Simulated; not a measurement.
## CoPd3: stable or not

It was relaxed at this level from a Materials Project cell.

All numbers below come from DFT PBE, scalar-relativistic, plane waves, PAW. The final run on the 4-atom cell used 420 eV, a Γ-centred 12×12×12 mesh, 0.10 eV smearing and collinear spin.

```
Co Pd
1.0
     3.86490    0.00000    0.00000
     0.00000    3.86490    0.00000
     0.00000    0.00000    3.86490
Co Pd
1 3
Direct
  0.00000 0.00000 0.00000
  0.00000 0.50000 0.50000
  0.50000 0.00000 0.50000
  0.50000 0.50000 0.00000
```

The zero of energy is the elements' standard structures at the same level; no fitted shifts are applied.

**Question.** These tests were run: energy against the elements; phonons at Γ. What do they show?

**Answer.**

| test | result |
| --- | --- |
| energy against the elements | +0.05 eV/atom |
| phonons at Γ | lowest optical mode 133 cm⁻¹ |

It fails one test: energy against the elements. It may still be a metastable minimum.

Another magnetic order may lie lower. The run for the phonons used a 12×12×12 k mesh and Gaussian smearing of 0.20 eV. The cell carries site moments Co 2.1; Pd 0.4 (×3) μB.

Wall time of the runs, where recorded: PBE single point (4 atoms), 12 s; PBE cell relaxation (4 atoms), 4.4 min; PBE phonon run, 40 min. They ran on one thread of Arm Neoverse N1. The times give a sense of scale, and aren't a controlled comparison. The hosts were shared, so the times are rough. The program was a development build.
